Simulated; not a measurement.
## MnRh under changes of volume

One of the cells (13.746 Å³/atom); the others are scaled copies at fixed shape and fractional positions:

```xyz
2
Lattice="2.7789 0.0000 0.0000 0.0000 2.7789 0.0000 0.0000 0.0000 3.5600" Properties=species:S:1:pos:R:3 pbc="T T T"
Rh    1.3895    1.3895    1.7800
Mn    0.0000    0.0000    0.0000
```

* Program: an electronic-structure code
* Functional: PBEsol
* Potentials or basis: all-electron LAPW, scalar-relativistic
* Cutoff: 273 eV (chosen from the basis error)
* Basis error allowed: 0.001 eV/atom
* k mesh: 10 × 10 × 8
* Occupations: fermi-dirac, width 0.05 eV
* Spin: collinear spin, ferromagnetic start
* Starting moments: [0.6, 4.0] μB

| volume (Å³/atom) | energy over the lowest point (meV/atom) | pressure (GPa) | moment (μB per cell) |
| --- | --- | --- | --- |
| 12.921 | 0.00 | 0.8 | 2.95 |
| 13.196 | 1.40 | -2.7 | 3.09 |
| 13.471 | 8.86 | -6.0 | 3.20 |
| 13.746 | 21.75 | -8.9 | 3.29 |
| 14.021 | 39.57 | -11.5 | 3.39 |
| 14.296 | 61.63 | -13.6 | 3.49 |
| 14.571 | ? | ? | ? |

What does the run at 14.571 Å³/atom give?

Energy over the lowest point 86.86 meV/atom; pressure -15.4 GPa; moment 3.61 μB per cell.

Worked out: A Birch-Murnaghan fit of order 3 (a polynomial in V^(-2/3)) to the other rows has its minimum at 13.00 Å³/atom with B0 = V·E''(V) = 182 GPa and B' = 4.4 at fixed shape and positions, which overstates the stiffness. It gives 87.60 meV/atom at 14.571 Å³/atom, against the run's 86.86, and -dE/dV = -16.2 GPa, against -15.4. A parabola through the other rows of the moment, of slope 0.274 μB per Å³/atom there, extrapolates to 3.56 μB, against the run's 3.61.

Energies are extrapolated to zero smearing.

Time and hardware: 7 timed runs behind this (PBEsol single point; inputs of 2 atoms) took 23 to 62 s of wall time each (median 25 s), on 2 threads of Intel Xeon Platinum 8488C (Sapphire Rapids). Launch command: `dft run input.yaml --threads 2 --pin off --max-ram 6144MiB --backend cpu --events-out ev --progress --plain --runs-dir out`. The hosts were shared, so the times are rough. The program was a development build.
